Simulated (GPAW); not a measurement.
# Cu (Fm-3m) in GPAW: a series of runs, part 2 of 2

GPAW 26.7.0. Earlier steps stand in the parts before.

## 4. Equation of state, PBE+D4

Contents of run.py:

```python
from ase.calculators.mixing import SumCalculator
from ase.eos import EquationOfState
from ase.io import Trajectory
from ase.spacegroup import crystal
from ase.units import GPa
from dftd4.ase import DFTD4
from gpaw import GPAW, PW

# Cu 4a
atoms = crystal(['Cu'],
                basis=[[0.0, 0.0, 0.0]],
                spacegroup=225, setting=1,  # Fm-3m
                cellpar=[3.615, 3.615, 3.615, 90.0, 90.0, 90.0],
                primitive_cell=True)

traj = Trajectory('eos.traj', 'w')
volumes, energies = [], []
for x in [0.94, 0.96, 0.98, 1.0, 1.02, 1.04, 1.06]:
    a = atoms.copy()
    a.set_cell(atoms.cell * x**(1 / 3), scale_atoms=True)
    calc = GPAW(mode=PW(600),
                xc='PBE',
                kpts={'size': (13, 13, 13), 'gamma': True},
                occupations={'name': 'fermi-dirac', 'width': 0.05},
                nbands=14,
                convergence={'density': 1e-05, 'energy': 1e-05},
                maxiter=150,
                txt=f'eos-{x:.2f}.txt')
    a.calc = SumCalculator([calc, DFTD4(method='pbe')])
    energies.append(a.get_potential_energy())
    volumes.append(a.get_volume())
    p = -a.get_stress()[:3].mean() / GPa
    calc.write(f'eos-{x:.2f}.gpw')
    traj.write(a)
    print(f'{x:.2f} {volumes[-1]:10.4f} A^3 {energies[-1]:14.6f} eV {p:9.3f} GPa', flush=True)

v0, e0, B = EquationOfState(volumes, energies, eos='birchmurnaghan').fit()
print(f'V0 = {v0:.4f} A^3, E0 = {e0:.6f} eV, B0 = {B / GPa:.2f} GPa')
```

Potentials or basis: GPAW PAW data sets (gpaw-data 1.2.1), pw.

Run with:

```bash
OMP_NUM_THREADS=1 python run.py
```

The program printed:

```text
__  _  _
 | _ |_)|_||  |
 |__||  | ||/\| - 26.7.0

Input parameters:
  mode=PW(ecut=600.0),
  convergence={'density': 1e-05, 'energy': 1e-05},
  kpts=MonkhorstPack(size=(13, 13, 13), gamma=True),
  maxiter=150,
  nbands=14,
  occupations=Occupations(name='fermi-dirac', width=0.05),
  xc=XC(name='PBE')

Diagonalizing LCAO Hamiltonian
Converting LCAO to pw mode

       Cu

Atoms  # Å, Bohr magnetons
|   | symbol |        x |        y |        z |    initial magnetic moments |
|---|--------|----------|----------|----------|-----------------------------|
| 0 |     Cu | 0.000000 | 0.000000 | 0.000000 | ( 0.0000,  0.0000,  0.0000) |

Unit cell  # Å
| periodic |        x |        y |        z |  lengths |    angles |
|----------|----------|----------|----------|----------|-----------|
|      yes | 0.000000 | 1.783071 | 1.783071 | 2.521644 | 60.000000 |
|      yes | 1.783071 | 0.000000 | 1.783071 | 2.521644 | 60.000000 |
|      yes | 1.783071 | 1.783071 | 0.000000 | 2.521644 | 60.000000 |

Number of symmetries: 48
Symmetry operations  # r_c * U_cc + t_c -> r_c
|    | kind |            matrix            |
|----|------|------------------------------|
|  0 |  σ   |  1, 0, 0,  1, 0,-1,  1,-1, 0 |
|  1 |  C2  |  1, 0, 0,  1,-1, 0,  1, 0,-1 |
|  2 |  E   |  1, 0, 0,  0, 1, 0,  0, 0, 1 |
|  3 |  σ   |  1, 0, 0,  0, 0, 1,  0, 1, 0 |
|  4 |  C4  |  1, 0,-1,  1, 0, 0,  1,-1, 0 |
|  5 |  S6  |  1, 0,-1,  1,-1, 0,  1, 0, 0 |
|  6 |  σ   |  1, 0,-1,  0, 1,-1,  0, 0,-1 |
|  7 |  C3  |  1, 0,-1,  0, 0,-1,  0, 1,-1 |
|  8 |  S6  |  1,-1, 0,  1, 0, 0,  1, 0,-1 |
|  9 |  C4  |  1,-1, 0,  1, 0,-1,  1, 0, 0 |
| 10 |  C3  |  1,-1, 0,  0,-1, 1,  0,-1, 0 |
| 11 |  σ   |  1,-1, 0,  0,-1, 0,  0,-1, 1 |
| 12 |  σ   |  0, 1, 0,  1, 0, 0,  0, 0, 1 |
| 13 |  C4  |  0, 1, 0,  0, 1,-1, -1, 1, 0 |
| 14 |  C3  |  0, 1, 0,  0, 0, 1,  1, 0, 0 |
| 15 |  S6  |  0, 1, 0, -1, 1, 0,  0, 1,-1 |
| 16 |  C2  |  0, 1,-1,  1, 0,-1,  0, 0,-1 |
| 17 |  σ   |  0, 1,-1,  0, 1, 0, -1, 1, 0 |
| 18 |  S4  |  0, 1,-1,  0, 0,-1,  1, 0,-1 |
| 19 |  C4  |  0, 1,-1, -1, 1, 0,  0, 1, 0 |
| 20 |  C3  |  0, 0, 1,  1, 0, 0,  0, 1, 0 |
| 21 |  σ   |  0, 0, 1,  0, 1, 0,  1, 0, 0 |
| 22 |  S6  |  0, 0, 1,  0,-1, 1, -1, 0, 1 |
| 23 |  C4  |  0, 0, 1, -1, 0, 1,  0,-1, 1 |
| 24 |  S4  |  0, 0,-1,  1, 0,-1,  0, 1,-1 |
| 25 |  C3  |  0, 0,-1,  0, 1,-1,  1, 0,-1 |
| 26 |  C2  |  0, 0,-1,  0,-1, 0, -1, 0, 0 |
| 27 |  S6  |  0, 0,-1, -1, 0, 0,  0,-1, 0 |
| 28 |  S4  |  0,-1, 1,  1,-1, 0,  0,-1, 0 |
| 29 |  C4  |  0,-1, 1,  0, 0, 1, -1, 0, 1 |
| 30 |  C2  |  0,-1, 1,  0,-1, 0,  1,-1, 0 |
| 31 |  σ   |  0,-1, 1, -1, 0, 1,  0, 0, 1 |
| 32 |  C3  |  0,-1, 0,  1,-1, 0,  0,-1, 1 |
| 33 |  S6  |  0,-1, 0,  0, 0,-1, -1, 0, 0 |
[... 78 lines left out ...]
    |   4s |  1.000 |      -4.609 |    1.164 |
    |   4p |  0.000 |      -0.698 |    1.164 |
    |   3d | 10.000 |      -5.039 |    1.058 |
    |    s |        |      22.603 |    1.164 |
    |    p |        |      26.513 |    1.164 |
    |    d |        |      22.172 |    1.058 |

    Using partial waves for Cu as LCAO basis

Reference energy: -45021.451841  # eV

eigensolver:
  PPCG
  Converge bands: occupied
  niter=2

density mixing:
  MSR1-Mixer
  Pratt-step length: 0.05
  Maximum mixing coefficient: 0.75
  Old densities: 10
  SVD Regularization: 0.005
  Good broyden scale: 1.0
  Trust region scale: 1.0
  Backstep threshold: 4.0
  History deletion threshold: 6.0
  Fourier metric: weight=20.0, sigma=0.015

occupation numbers:
  Fermi-Dirac:
    width: 0.0500  # eV

poisson solver:
  ecut: 4800.0  # eV

xc functional:
  name: PBE with 2 nearest neighbor stencil

convergence criteria:
- Maximum integral of absolute [dens]ity change: 1e-05 electrons / valence electron
- Maximum [total energy] change in last 3 cyles: 1e-05 eV / valence electron
- Maximum integral of absolute [eigenst]ate change: 4e-08 eV^2 / valence electron
maximum number of iterations: 150

SCF iterations
|iter     | |      energy | eigst |  dens |
|---------|-|-------------|-------|-------|
|iter:   1| |   -4.628628 | -0.44 |       |
|iter:   2| |   -4.258224 | -2.99 | -0.89 |
|iter:   3| |   -3.671124 | -1.94 | -0.99 |
|iter:   4| |   -3.660566 | -4.01 | -1.81 |
|iter:   5| |   -3.653143 | -3.45 | -1.96 |
|iter:   6| |   -3.653150 | -6.44 | -3.54 |
|iter:   7| |   -3.653146c| -6.12 | -3.51 |
|iter:   8| |   -3.653146c| -8.73c| -4.44 |
|iter:   9| |   -3.653146c| -8.26c| -5.07c|

Converged in 9 steps
Energy contributions relative to reference atoms: (reference = -45021.451841)

Energy contributions:
  Kinetic:         -10.622920
  Coulomb:           8.302550
  Zero:              0.055902
  External:          0.000000
  Xc:               -1.387321
  Entropy:          -0.002714
  Spinorbit:         0.000000
  ----------------------------
  Free energy:      -3.654503
  Extrapolated:     -3.653146

dipole moment: (-7.783164, -7.783164, -7.783164)  # |e|*Ang

Fermi level: 8.775
Eigenvalues  # (at kpt = [0.000, 0.000, 0.000])
| band index |      eig [eV] | occ [0-2] |
|------------|---------------|-----------|
|          0 |        -1.107 |     2.000 |
|          1 |         5.435 |     2.000 |
|          2 |         5.435 |     2.000 |
|          3 |         5.435 |     2.000 |
|          4 |         6.308 |     2.000 |
|          5 |         6.308 |     2.000 |
|          6 |        31.949 |     0.000 |
|          7 |        34.671 |     0.000 |
|          8 |        34.671 |     0.000 |
|          9 |        34.671 |     0.000 |
|         10 |        36.909 |     0.000 |
|         11 |        36.909 |     0.000 |
|         12 |        36.909 |     0.000 |
|         13 |        40.761 |     0.000 |

No gap
No difference between direct/indirect transitions

Stress tensor  # eV/Ang^3
|         x |         y |         z |
|-----------|-----------|-----------|
| -0.062536 | -0.000000 | -0.000000 |
| -0.000000 | -0.062536 |  0.000000 |
| -0.000000 |  0.000000 | -0.062536 |

# Writing to eos-0.96.gpw (mode='')
```

eos-0.94.txt:

```text
SCF iterations
|iter     | |      energy | eigst |  dens |
|---------|-|-------------|-------|-------|
|iter:   1| |   -4.618108 | -0.42 |       |
|iter:   2| |   -4.249698 | -3.00 | -0.89 |
|iter:   3| |   -3.653387 | -1.94 | -0.99 |
|iter:   4| |   -3.642488 | -3.94 | -1.82 |
|iter:   5| |   -3.634982 | -3.40 | -1.96 |
[... 36 lines left out ...]
|         10 |        37.553 |     0.000 |
|         11 |        37.553 |     0.000 |
|         12 |        37.553 |     0.000 |
|         13 |        41.406 |     0.000 |

No gap
No difference between direct/indirect transitions

Stress tensor  # eV/Ang^3
|         x |         y |         z |
|-----------|-----------|-----------|
| -0.088489 | -0.000000 | -0.000000 |
| -0.000000 | -0.088489 |  0.000000 |
| -0.000000 |  0.000000 | -0.088489 |

# Writing to eos-0.94.gpw (mode='')
```

What came out:

| Quantity | Value |
| --- | --- |
| Equilibrium volume | 11.52 Å³/atom |
| Bulk modulus | 161 GPa |
| Pressure derivative of the bulk modulus | 5.1 |

Energy against volume, from the lowest point:
| volume (Å³/atom) | energy (meV/atom) |
| --- | --- |
| 11.102 | 8.19 |
| 11.338 | 1.40 |
| 11.574 | 0.00 |
| 11.810 | 3.35 |
| 12.047 | 10.89 |
| 12.283 | 22.09 |
| 12.519 | 36.58 |

Caveat: with these Cu and Au data sets, volumes or pressures lay over 1.5 % or 2 GPa off other programs in two to four cells of ten.

## 5. Single point, PBEsol, 11.34 Å³/atom

Contents of run.py:

```python
from ase import Atoms
from ase.dft.bandgap import bandgap
from ase.io import write
from ase.units import GPa
from gpaw import GPAW, PW, setup_paths

setup_paths.insert(0, '.')

atoms = Atoms(['Cu'],
              cell=[[0.0, 1.8075, 1.7352],
                    [1.8075, 0.0, 1.7352],
                    [1.8075, 1.8075, 0.0]],
              scaled_positions=[[0.0, 0.0, 0.0]],
              pbc=True)

calc = GPAW(mode=PW(600),
            xc='PBEsol',
            kpts={'size': (13, 13, 13), 'gamma': True},
            occupations={'name': 'fermi-dirac', 'width': 0.05},
            nbands=14,
            convergence={'density': 1e-05, 'energy': 1e-05},
            maxiter=150,
            txt='gpaw.txt')
atoms.calc = calc
energy = atoms.get_potential_energy()
forces = atoms.get_forces()
stress = atoms.get_stress()
calc.write('gs.gpw')
write('result.traj', atoms)
print(f'Energy: {energy:.6f} eV')
print('Forces (eV/A):')
print(forces.round(4))
print('Stress (GPa):', (stress / GPa).round(3))
print('Fermi level:', round(calc.get_fermi_level(), 4), 'eV')
print(f'Gap: {bandgap(calc)[0]:.4f} eV, direct: {bandgap(calc, direct=True)[0]:.4f} eV')
```

Potentials or basis: PAW data sets generated in the run's folder for this functional, pw.

Run with:

```bash
gpaw-setup -f PBEsol Cu
OMP_NUM_THREADS=1 python run.py
```

gpaw.txt:

```text
__  _  _
 | _ |_)|_||  |
 |__||  | ||/\| - 26.7.0

Input parameters:
  mode=PW(ecut=600.0),
  convergence={'density': 1e-05, 'energy': 1e-05},
  kpts=MonkhorstPack(size=(13, 13, 13), gamma=True),
  maxiter=150,
  nbands=14,
  occupations=Occupations(name='fermi-dirac', width=0.05),
  xc=XC(name='PBEsol')

Diagonalizing LCAO Hamiltonian
Converting LCAO to pw mode

       Cu

Atoms  # Å, Bohr magnetons
|   | symbol |        x |        y |        z |    initial magnetic moments |
|---|--------|----------|----------|----------|-----------------------------|
| 0 |     Cu | 0.000000 | 0.000000 | 0.000000 | ( 0.0000,  0.0000,  0.0000) |

Unit cell  # Å
| periodic |        x |        y |        z |  lengths |    angles |
|----------|----------|----------|----------|----------|-----------|
|      yes | 0.000000 | 1.807500 | 1.735200 | 2.505589 | 59.329651 |
|      yes | 1.807500 | 0.000000 | 1.735200 | 2.505589 | 59.329651 |
|      yes | 1.807500 | 1.807500 | 0.000000 | 2.556191 | 61.340698 |

Number of symmetries: 16
Symmetry operations  # r_c * U_cc + t_c -> r_c
|    | kind |            matrix            |
|----|------|------------------------------|
|  0 |  σ   |  1, 0, 0,  1, 0,-1,  1,-1, 0 |
|  1 |  E   |  1, 0, 0,  0, 1, 0,  0, 0, 1 |
|  2 |  C4  |  1, 0,-1,  1, 0, 0,  1,-1, 0 |
|  3 |  σ   |  1, 0,-1,  0, 1,-1,  0, 0,-1 |
|  4 |  σ   |  0, 1, 0,  1, 0, 0,  0, 0, 1 |
|  5 |  C4  |  0, 1, 0,  0, 1,-1, -1, 1, 0 |
|  6 |  C2  |  0, 1,-1,  1, 0,-1,  0, 0,-1 |
|  7 |  σ   |  0, 1,-1,  0, 1, 0, -1, 1, 0 |
|  8 |  C2  |  0,-1, 1,  0,-1, 0,  1,-1, 0 |
|  9 |  σ   |  0,-1, 1, -1, 0, 1,  0, 0, 1 |
| 10 |  S4  |  0,-1, 0,  0,-1, 1,  1,-1, 0 |
[... 112 lines left out ...]

SCF iterations
|iter     | |      energy | eigst |  dens |
|---------|-|-------------|-------|-------|
|iter:   1| |   -5.285794 | -0.42 |       |
|iter:   2| |   -4.885491 | -3.00 | -0.88 |
|iter:   3| |   -4.248027 | -1.95 | -0.98 |
|iter:   4| |   -4.237474 | -3.92 | -1.82 |
|iter:   5| |   -4.229993 | -3.58 | -1.96 |
|iter:   6| |   -4.230010 | -6.48 | -3.53 |
|iter:   7| |   -4.230011c| -6.15 | -3.62 |
|iter:   8| |   -4.230011c| -8.78c| -4.46 |
|iter:   9| |   -4.230011c| -7.96c| -4.99 |
|iter:  10| |   -4.230011c| -9.03c| -5.64c|

Converged in 10 steps
Energy contributions relative to reference atoms: (reference = -44984.480490)

Energy contributions:
  Kinetic:         -13.281027
  Coulomb:          10.679792
  Zero:              0.060795
  External:          0.000000
  Xc:               -1.688254
  Entropy:          -0.002633
  Spinorbit:         0.000000
  ----------------------------
  Free energy:      -4.231328
  Extrapolated:     -4.230011

dipole moment: (-7.912036, -7.912036, -7.595554)  # |e|*Ang

Fermi level: 8.525
Eigenvalues  # (at kpt = [0.000, 0.000, 0.000])
| band index |      eig [eV] | occ [0-2] |
|------------|---------------|-----------|
|          0 |        -1.330 |     2.000 |
|          1 |         5.176 |     2.000 |
|          2 |         5.176 |     2.000 |
|          3 |         5.375 |     2.000 |
|          4 |         6.013 |     2.000 |
|          5 |         6.217 |     2.000 |
|          6 |        31.849 |     0.000 |
|          7 |        34.426 |     0.000 |
|          8 |        34.426 |     0.000 |
|          9 |        34.604 |     0.000 |
|         10 |        36.610 |     0.000 |
|         11 |        36.735 |     0.000 |
|         12 |        36.735 |     0.000 |
|         13 |        40.506 |     0.000 |

No gap
No difference between direct/indirect transitions

Forces  # eV/Ang
|       x |       y |        z |
|---------|---------|----------|
| 0.00000 | 0.00000 | -0.00000 |  # Cu   0

Stress tensor  # eV/Ang^3
|         x |         y |         z |
|-----------|-----------|-----------|
| -0.005775 |  0.000000 | -0.000000 |
|  0.000000 | -0.005775 | -0.000000 |
| -0.000000 | -0.000000 | -0.020167 |

# Writing to gs.gpw (mode='')
```

stdout:

```text
Energy: -4.230011 eV
Forces (eV/A):
[[ 0.  0. -0.]]
Stress (GPa): [-0.925 -0.925 -3.231 -0.    -0.     0.   ]
Fermi level: 8.5246 eV
Gap: 0.0000 eV, direct: 0.0000 eV
```

What came out:

```
Free energy            : -4.2313 eV
Pressure               : 1.7 GPa
Band gap on the k mesh : none (metal or under the smearing width)
```

Caveat: with these Cu and Au data sets, volumes or pressures lay over 1.5 % or 2 GPa off other programs in two to four cells of ten; the density grid can change from cell to cell, which puts small steps into energies and stress.

## 6. Single point, PBEsol, 11.57 Å³/atom

run.py, as its differences from that of step 5:

```diff
@@ -9,4 +9,4 @@
 atoms = Atoms(['Cu'],
-              cell=[[0.0, 1.8075, 1.7352],
-                    [1.8075, 0.0, 1.7352],
+              cell=[[0.0, 1.8075, 1.77135],
+                    [1.8075, 0.0, 1.77135],
                     [1.8075, 1.8075, 0.0]],
```

Potentials or basis: PAW data sets generated in the run's folder for this functional, pw.

Run with:

```bash
gpaw-setup -f PBEsol Cu
OMP_NUM_THREADS=1 python run.py
```

Results (log left out):

* Free energy: -4.2333 eV
* Pressure: -1.7 GPa
* Band gap on the k mesh: none (metal or under the smearing width)

Caveat: with these Cu and Au data sets, volumes or pressures lay over 1.5 % or 2 GPa off other programs in two to four cells of ten; the density grid can change from cell to cell, which puts small steps into energies and stress.

## 7. Summary

| task | level | potentials or basis | cutoff (eV) | band path | band points | grid spacing | V0 of scaled cells (Å³/atom) | B0 (GPa) |
| --- | --- | --- | --- | --- | --- | --- | --- | --- |
| equation of state | revPBE+D3 | the program's PAW data sets (release 1.2.1) made for this functional, pw | 600 | - | - | - | 11.16 | 166 |
| band structure | PBE | GPAW PAW data sets (gpaw-data 1.2.1), lcao:dzp | - | GXWKGLUWLK,UX | 100 | 0.2 Å | - | - |
| equation of state | PBE+D4 | GPAW PAW data sets (gpaw-data 1.2.1), pw | 600 | - | - | - | 11.52 | 161 |

Alike in all rows: no spin polarisation; cell as given; k mesh 13 × 13 × 13; smearing fermi-dirac 0.05 eV.

Caveats: with these Cu and Au data sets, volumes or pressures lay over 1.5 % or 2 GPa off other programs in two to four cells of ten (some runs); the real-space grid adds noise to forces (some runs); the basis of atomic orbitals isn't converged, which shifts pressures, moduli and gaps (some runs).

Total energies depend on the potentials used, so only differences within one code and one set of settings carry meaning.
